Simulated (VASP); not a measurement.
# TiNi (Pm-3m) in VASP: notebook, part 2 of 2

VASP 6.6.1. Earlier steps stand in the parts before.

**3. Single point, PBE, collinear spin, typed start (volume scaled by 0.94)**

INCAR reads:

```
ALGO = Fast
EDIFF = 1E-7
ENCUT = 520
GGA = PE
ISIF = 2
ISMEAR = -1
ISPIN = 2
LASPH = True
LCHARG = True
LELF = True
LMAXMIX = 4
LORBIT = 11
LREAL = False
LVHAR = True
LWAVE = False
MAGMOM = 1 1
NBANDS = 22
NELM = 150
PREC = Accurate
SIGMA = 0.05
```

KPOINTS reads:

```
k-points
0
Gamma
  9 9 9
```

POSCAR reads:

```
TiNi
1.0
    2.9270680729      0.0000000000      0.0000000000
    0.0000000000      2.9270680729      0.0000000000
    0.0000000000      0.0000000000      2.9270680729
Ni Ti
1 1
Direct
    0.0000000000      0.0000000000      0.0000000000
    0.5000000000      0.5000000000      0.5000000000
```

Potentials or basis: VASP PAW PBE potentials, release 64 (Ni, Ti_sv).

On the command line:

```
$ cat potpaw_PBE.64/Ni/POTCAR potpaw_PBE.64/Ti_sv/POTCAR > POTCAR
$ mpirun -np 1 vasp_std > vasp.out
```

OUTCAR:

```text
EDIFF = 1E-7
   ENCUT = 520
   GGA = PE
   ISIF = 2
   ISMEAR = -1
   ISPIN = 2
   LASPH = True
   LORBIT = 11
   LREAL = False
   NELM = 150
   PREC = Accurate

 ion  position               nearest neighbor table
   1  0.000  0.000  0.000-   2 2.53   2 2.53   2 2.53   2 2.53   2 2.53   2 2.53   2 2.53   2 2.53

   2  0.500  0.500  0.500-   1 2.53   1 2.53   1 2.53   1 2.53   1 2.53   1 2.53   1 2.53   1 2.53

  LATTYP: Found a simple cubic cell.
 ALAT       =     2.9270680729

  Lattice vectors:

 A1 = (   2.9270680729,   0.0000000000,   0.0000000000)
 A2 = (   0.0000000000,   2.9270680729,   0.0000000000)
 A3 = (   0.0000000000,   0.0000000000,   2.9270680729)

Analysis of symmetry for initial positions (statically):
=====================================================================
 Subroutine PRICEL returns:
 Original cell was already a primitive cell.

 Routine SETGRP: Setting up the symmetry group for a
 simple cubic supercell.

 Subroutine GETGRP returns: Found 48 space group operations
 (whereof 48 operations were pure point group operations)
 out of a pool of 48 trial point group operations.

The static configuration has the point symmetry O_h .

Analysis of symmetry for dynamics (positions and initial velocities):
=====================================================================
 Subroutine PRICEL returns:
 Original cell was already a primitive cell.

 Routine SETGRP: Setting up the symmetry group for a
 simple cubic supercell.

 Subroutine GETGRP returns: Found 48 space group operations
 (whereof 48 operations were pure point group operations)
 out of a pool of 48 trial point group operations.

The dynamic configuration has the point symmetry O_h .

Analysis of structural, dynamic, and magnetic symmetry:
=====================================================================
 Subroutine PRICEL returns:
 Original cell was already a primitive cell.

 Routine SETGRP: Setting up the symmetry group for a
 simple cubic supercell.

 Subroutine GETGRP returns: Found 48 space group operations
 (whereof 48 operations were pure point group operations)
 out of a pool of 48 trial point group operations.

The overall configuration has the point symmetry O_h .

 Subroutine INISYM returns: Found 48 space group operations
 (whereof 48 operations are pure point group operations),
 and found     1 'primitive' translations

----------------------------------------------------------------------------------------

                                     Primitive cell

  volume of cell :      25.0783

  direct lattice vectors                    reciprocal lattice vectors
     2.927068073  0.000000000  0.000000000     0.341638792  0.000000000  0.000000000
     0.000000000  2.927068073  0.000000000     0.000000000  0.341638792  0.000000000
     0.000000000  0.000000000  2.927068073     0.000000000  0.000000000  0.341638792

  length of vectors
     2.927068073  2.927068073  2.927068073     0.341638792  0.341638792  0.341638792

  position of ions in fractional coordinates (direct lattice)
     0.000000000  0.000000000  0.000000000
     0.500000000  0.500000000  0.500000000
[... 69 lines left out ...]
   ISTART =      0    job   : 0-new  1-cont  2-samecut
   ICHARG =      2    charge: 1-file 2-atom 10-const
   ISPIN  =      2    spin polarized calculation?
   LNONCOLLINEAR =      F non collinear calculations
   LSORBIT =      F    spin-orbit coupling
   LASPH  =      T    aspherical Exc in radial PAW
   ENCUT  =  520.0 eV  38.22 Ry    6.18 a.u.   5.44  5.44  5.44*2*pi/ulx,y,z
   NELM   =    150;   NELMIN=  2; NELMDL= -5     # of ELM steps
   EDIFF  = 0.1E-06   stopping-criterion for ELM
   LREAL  =      F    real-space projection
   EDIFFG = 0.1E-05   stopping-criterion for IOM
   NSW    =      0    number of steps for IOM
   IBRION =     -1    ionic relax: 0-MD 1-quasi-New 2-CG
   NFREE  =      0    steps in history (QN), initial steepest desc. (CG)
   ISIF   =      2    stress and relaxation
   ISYM   =      2    0-nonsym 1-usesym 2-fastsym
   POTIM  = 0.5000    time-step for ionic-motion
   TEBEG  =    0.0;   TEEND  =   0.0 temperature during run
   PSTRESS=    0.0 pullay stress
   NELECT =      22.0000    total number of electrons
   NUPDOWN=      -1.0000    fix difference up-down
   EMIN   =  10.00;   EMAX   =-10.00  energy-range for DOS
   EFERMI =   0.00;   METHOD = LEGACY
   ISMEAR =    -1;   SIGMA  =   0.05  broadening in eV -4-tet -1-fermi 0-gaus
   EFERMI_NEDOS =   21; number of points for ismear=-14 and -15
   IALGO  =     68    algorithm
   IMIX   =      4    mixing-type and parameters
     AMIX     =   0.40;   BMIX     =  1.00
     AMIX_MAG =   1.60;   BMIX_MAG =  1.00
  volume/ion in A,a.u.               =      12.54        84.62
  Fermi-wavevector in a.u.,A,eV,Ry     =   1.567170  2.961523 33.416225  2.456023
  Thomas-Fermi vector in A             =   2.669390
   LORBIT       =     11    0 simple, 1 ext, 2 COOP (PROOUT), +10 PAW based schemes
   GGA     = PE    functional components
   LHFCALC =     F    Hartree Fock is set to
   AEXX    =    0.0000 exact exchange contribution
   IVDW    =     0    specifies the selected vdW correction
   LEPSILON=     F    determine dielectric tensor
   LRPA    =     F    only Hartree local field effects (RPA)
 spin polarized calculation
 RMM-DIIS sequential band-by-band and
  energy-cutoff  :      520.00
  volume of cell :       25.08
 maximum number of plane-waves:       691
 NGX is ok and might be reduce to    24
   NGX = 11   NGY = 11   NGZ = 11

 number of electron      22.0000003 magnetization       0.0041639

 number of electron      22.0000003 magnetization      -0.0007944

 Free energy of the ion-electron system (eV)
  ---------------------------------------------------
  ext. energy  EPLUGINS =         0.00000000
  ---------------------------------------------------
  free energy    TOTEN  =       -13.92365531 eV

  energy without entropy =      -13.89613488  energy(sigma->0) =      -13.90989510

 E-fermi :  10.4802     XC(G=0): -12.8363

 val. band max:       10.4434263639   @ k =   0.3333   0.3333   0.1111
 cond. band min:      10.5024868864   @ k =   0.2222   0.0000   0.0000
 fundamental gap:      0.0590605225
 Fermi energy:        10.4801865574

 spin component 1

 k-point     1 :       0.0000    0.0000    0.0000
  band No.  band energies     occupation
      1     -46.5995      1.00000
      2     -22.6761      1.00000
      3     -22.6761      1.00000
      4     -22.6761      1.00000
      5       2.3468      1.00000
      6       6.2058      1.00000
[... 589 lines left out ...]
     21      27.6326      0.00000
     22      31.1032      0.00000

 [... further k-points ...]

 spin component 2

 k-point     1 :       0.0000    0.0000    0.0000
  band No.  band energies     occupation
      1     -46.5998      1.00000
      2     -22.6764      1.00000
      3     -22.6764      1.00000
      4     -22.6764      1.00000
      5       2.3465      1.00000
      6       6.2054      1.00000
[... 589 lines left out ...]
     21      27.6323      0.00000
     22      31.1029      0.00000

 [... further k-points ...]

------------------------ aborting loop because EDIFF is reached ----------------------------------------

  FORCE on cell =-STRESS in cart. coord.  units (eV):
  Direction    XX          YY          ZZ          XY          YZ          ZX
  --------------------------------------------------------------------------------------
  -------------------------------------------------------------------------------------
  Total        2.4554946      2.4554946      2.4554946     -0.0000000     -0.0000000     -0.0000000
  in kB      156.8740442    156.8740442    156.8740442     -0.0000000     -0.0000000     -0.0000000
  external PRESSURE =     156.8740442 kB  Pullay stress =       0.0000000 kB

 VOLUME and BASIS-vectors are now :
 -----------------------------------------------------------------------------
  energy-cutoff  :      520.00
  volume of cell :       25.08
      direct lattice vectors                 reciprocal lattice vectors
     2.927068073  0.000000000  0.000000000     0.341638792  0.000000000  0.000000000
     0.000000000  2.927068073  0.000000000     0.000000000  0.341638792  0.000000000
     0.000000000  0.000000000  2.927068073     0.000000000  0.000000000  0.341638792

 POSITION                                       TOTAL-FORCE (eV/Angst)
 -----------------------------------------------------------------------------------
      0.00000      0.00000      0.00000         0.000000      0.000000      0.000000
      1.46353      1.46353      1.46353         0.000000      0.000000      0.000000
 -----------------------------------------------------------------------------------
    total drift:                                0.000000      0.000000     -0.000000

  FREE ENERGIE OF THE ION-ELECTRON SYSTEM (eV)
  ---------------------------------------------------
  free  energy   TOTEN  =       -13.9236553096 eV

  energy  without entropy=      -13.8961348821  energy(sigma->0) =      -13.90989510

 total charge

# of ion       s       p       d       tot
------------------------------------------
    1        0.609   0.524   8.347   9.481
    2        2.254   6.186   1.918  10.357
--------------------------------------------------
tot          2.863   6.710  10.265  19.838

 magnetization (x)

# of ion       s       p       d       tot
------------------------------------------
    1       -0.000  -0.000  -0.000  -0.000
    2       -0.000  -0.000  -0.000  -0.000
--------------------------------------------------
tot         -0.000  -0.000  -0.001  -0.001
```

OSZICAR:

```text
N       E                     dE             d eps       ncg     rms          rms(c)
DAV:   1     0.178088093581E+03    0.17809E+03   -0.10437E+04  3264   0.134E+03
DAV:   2    -0.332282021135E+00   -0.17842E+03   -0.17036E+03  3146   0.318E+02
DAV:   3    -0.152403892563E+02   -0.14908E+02   -0.14515E+02  4444   0.888E+01
[... 11 lines left out ...]
RMM:  15    -0.139236538958E+02   -0.14383E-05   -0.54790E-05  5106   0.440E-02    0.203E-02
RMM:  16    -0.139236536454E+02    0.25039E-06   -0.21338E-05  4757   0.271E-02    0.595E-03
RMM:  17    -0.139236549265E+02   -0.12811E-05   -0.55273E-06  4761   0.117E-02    0.671E-03
RMM:  18    -0.139236552204E+02   -0.29387E-06   -0.21189E-06  3958   0.552E-03    0.330E-03
RMM:  19    -0.139236553096E+02   -0.89198E-07   -0.64527E-07  3206   0.326E-03
   1 F= -.13923655E+02 E0= -.13909895E+02  d E =-.275204E-01  mag=    -0.0005
```

Wall time 1.8 min (1 thread of AMD EPYC, shared host); peak memory 0.13 GiB.

Results:

```
Free energy                                           : -13.9237 eV
Pressure                                              : 15.7 GPa
Band gap on the k mesh                                : none (metal or under the smearing width)
Net moment                                            : 0.00 μB per cell
Valence electrons inside the program's atomic spheres : Ni 9.48; Ti 10.36
```

Caveat: so large a pressure means that the cell lies far from this level's equilibrium, or that cutoff or potentials fall short.

**4. Single point, PBE, collinear spin, typed start (volume scaled by 0.98)**

INCAR reads:

```
  ALGO = Fast
  EDIFF = 1E-7
  ENCUT = 520
  GGA = PE
  ISIF = 2
  ISMEAR = -1
  ISPIN = 2
  LASPH = True
  LCHARG = False
  LMAXMIX = 4
  LORBIT = 11
  LREAL = False
  LWAVE = False
  MAGMOM = 1 1
  NBANDS = 22
  NELM = 150
  PREC = Accurate
  SIGMA = 0.05
```

KPOINTS is that of step 3.

POSCAR reads:

```
TiNi
1.0
    2.9680113906      0.0000000000      0.0000000000
    0.0000000000      2.9680113906      0.0000000000
    0.0000000000      0.0000000000      2.9680113906
Ni Ti
1 1
Direct
    0.0000000000      0.0000000000      0.0000000000
    0.5000000000      0.5000000000      0.5000000000
```

On the command line:

```
$ cat potpaw_PBE.64/Ni/POTCAR potpaw_PBE.64/Ti_sv/POTCAR > POTCAR
$ mpirun -np 1 vasp_std > vasp.out
```

It took 1.8 min on 1 thread of AMD EPYC, shared host; peak memory 0.13 GiB.

It converged, with:

- Free energy: -13.9994 eV
- Pressure: 7.2 GPa
- Band gap on the k mesh: none (metal or under the smearing width)
- Net moment: 0.00 μB per cell
- Valence electrons inside the program's atomic spheres: Ni 9.41; Ti 10.29

Levels at points of the mesh, in eV from the Fermi level:
Spin up:
| k point | band 7 | band 8 | band 9 | band 10 | band 11 | band 12 | band 13 | band 14 | band 15 | band 16 |
| --- | --- | --- | --- | --- | --- | --- | --- | --- | --- | --- |
| (0.00, 0.00, 0.00) | -4.03 | -2.08 | -2.08 | -2.08 | 0.44 | 0.44 | 2.65 | 2.65 | 2.65 | 8.82 |
Spin down:
| k point | band 7 | band 8 | band 9 | band 10 | band 11 | band 12 | band 13 | band 14 | band 15 | band 16 |
| --- | --- | --- | --- | --- | --- | --- | --- | --- | --- | --- |
| (0.00, 0.00, 0.00) | -4.03 | -2.08 | -2.08 | -2.08 | 0.44 | 0.44 | 2.65 | 2.65 | 2.65 | 8.82 |

**5. Single point, PBE, collinear spin, typed start (volume scaled by 0.96)**

INCAR reads:

```
PREC = Accurate ; ENCUT = 520
EDIFF = 1E-6 ; ISMEAR = -1
SIGMA = 0.05 ; LREAL = F
LASPH = T ; NELM = 150
ALGO = Normal ; ISIF = 2
LWAVE = F ; LCHARG = F
ISPIN = 2 ; MAGMOM = 1 1
LORBIT = 11 ; LMAXMIX = 4
GGA = PE ; NBANDS = 22
```

KPOINTS reads:

```
Automatic mesh
0
Gamma
  9 9 9
```

POSCAR reads:

```
TiNi
1.0
    2.9476819075      0.0000000000      0.0000000000
    0.0000000000      2.9476819075      0.0000000000
    0.0000000000      0.0000000000      2.9476819075
Ni Ti
1 1
Direct
    0.0000000000      0.0000000000      0.0000000000
    0.5000000000      0.5000000000      0.5000000000
```

On the command line:

```
$ cat potpaw_PBE.64/Ni/POTCAR potpaw_PBE.64/Ti_sv/POTCAR > POTCAR
$ mpirun -np 1 vasp_std > vasp.out
```

It took 76 s on 1 thread of AMD EPYC, shared host; peak memory 0.14 GiB.

Results (log left out):

```
Free energy                                           : -13.9686 eV
Pressure                                              : 11.1 GPa
Band gap on the k mesh                                : none (metal or under the smearing width)
Net moment                                            : 0.00 μB per cell
Valence electrons inside the program's atomic spheres : Ni 9.45; Ti 10.32
```

Levels at points of the mesh, in eV from the Fermi level:
Spin up:
```csv
k point,band 7,band 8,band 9,band 10,band 11,band 12,band 13,band 14,band 15,band 16
"(0.00, 0.00, 0.00)",-4.15,-2.13,-2.13,-2.13,0.44,0.44,2.72,2.72,2.72,8.96
```
Spin down:
```tsv
k point	band 8	band 9	band 10	band 11	band 12	band 13	band 14	band 15
(0.00, 0.00, 0.00)	-2.13	-2.13	-2.13	0.44	0.44	2.72	2.72	2.72
```

**6. Summary**

| cell | gap on the mesh (eV) | pressure (GPa) | moment (μB) |
| --- | --- | --- | --- |
| volume scaled by 1.04 | none | -2.5 | 0.01 |
| volume scaled by 0.94 | none | 15.7 | 0.00 |
| volume scaled by 0.98 | none | 7.2 | 0.00 |
| volume scaled by 0.96 | none | 11.1 | 0.00 |

Alike in all rows: task single point; level PBE; potentials or basis VASP PAW PBE potentials, release 64 (Ni, Ti_sv); spin collinear, typed start; k mesh 9 × 9 × 9; cutoff (eV) 520; smearing fermi-dirac 0.05 eV.

Caveats: so large a pressure means that the cell lies far from this level's equilibrium, or that cutoff or potentials fall short (some runs).

Absolute energies hang on the potentials; compare differences alone.
